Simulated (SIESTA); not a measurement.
**AgI (Iodargyrite): equation of state with PBEsol**

The system is AgI (Iodargyrite).

```
CELL_PARAMETERS angstrom
4.59000 0.00000 0.00000
-2.29500 3.97506 0.00000
0.00000 0.00000 7.52000
ATOMIC_POSITIONS crystal
I 0.33333 0.66667 0.50000
I 0.66667 0.33333 0.00000
Ag 0.33333 0.66667 0.13000
Ag 0.66667 0.33333 0.63000
```

```yaml
Program: SIESTA 5.4.2
Task: equation of state
Functional: PBEsol
Potentials_or_basis: PseudoDojo 0.4 standard (PBEsol files)
Basis: DZP (energy shift 0.003 Ry; two zetas on semicore shells)
Grid_cutoff: 800 Ry
Energy_shift: 0.003 Ry
k_mesh: 7 × 7 × 4
Occupations: fermi-dirac, width 0.05 eV
Spin: no spin polarisation
```

- Equilibrium volume: 34.07 Å³/atom
- Bulk modulus at fixed shape and positions: 35 GPa
- Pressure derivative of the bulk modulus: 5.4

Energy against volume, from the lowest point:
| volume (Å³/atom) | energy (meV/atom) |
| --- | --- |
| 32.243 | 11.72 |
| 32.929 | 4.26 |
| 33.616 | 0.50 |
| 34.302 | 0.00 |
| 34.988 | 2.37 |
| 35.674 | 7.26 |
| 36.360 | 14.35 |

All runs of the series together: 8.8 min on 1 thread of AMD EPYC 7R43 64-Core Processor (Zen 3), with other jobs on the host.

Caveat: short orbitals over semicore shells can move pressures by several GPa; the cell was scaled at fixed shape and fractional positions, which overstates the stiffness of a crystal with free parameters, most of all of layers and chains; the basis of atomic orbitals isn't converged, which shifts pressures, moduli and gaps. The run has no spin-orbit coupling, so splittings on I are missing.
